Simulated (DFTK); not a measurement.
ScAs under changes of volume

One of the cells (20.391 Å³/atom); the others are scaled copies at fixed shape and fractional positions:

```
CELL_PARAMETERS angstrom
0.00000 2.73200 2.73200
2.73200 0.00000 2.73200
2.73200 2.73200 0.00000
ATOMIC_POSITIONS crystal
As 0.50000 0.50000 0.50000
Sc 0.00000 0.00000 0.00000
```

```yaml
Program: DFTK 0.8.2
Functional: PBE
Potentials_or_basis: dojo.nc.sr.pbe.v0_4_1.standard.upf (PBE)
Cutoff: 1143 eV
k_mesh: 8 × 8 × 8
Occupations: fermi-dirac, width 0.05 eV
Spin: no spin polarisation
```

```tsv
volume (Å³/atom)	energy over the lowest point (meV/atom)	pressure (GPa)
19.168	?	?
19.576	15.33	5.0
19.983	5.33	2.9
20.391	0.38	1.0
20.799	0.00	-0.7
21.207	3.78	-2.3
21.615	11.31	-3.7
```

What does the run at 19.168 Å³/atom give?

Energy over the lowest point 30.90 meV/atom; pressure 7.2 GPa.

Worked out: A Birch-Murnaghan fit of order 3 (a polynomial in V^(-2/3)) to the other rows has its minimum at 20.63 Å³/atom with B0 = V·E''(V) = 86 GPa and B' = 4.1. It gives 30.95 meV/atom at 19.168 Å³/atom, against the run's 30.90, and -dE/dV = 7.3 GPa, against 7.2.

Energies are extrapolated to zero smearing.

Run times: 7 timed runs behind this (PBE single point; inputs of 2 atoms) took 51 to 57 s of wall time each (median 53 s), on one thread of Intel Xeon Platinum 8488C (Sapphire Rapids). Launch command: `julia --threads=1 run.jl`. The hosts were shared with other jobs.
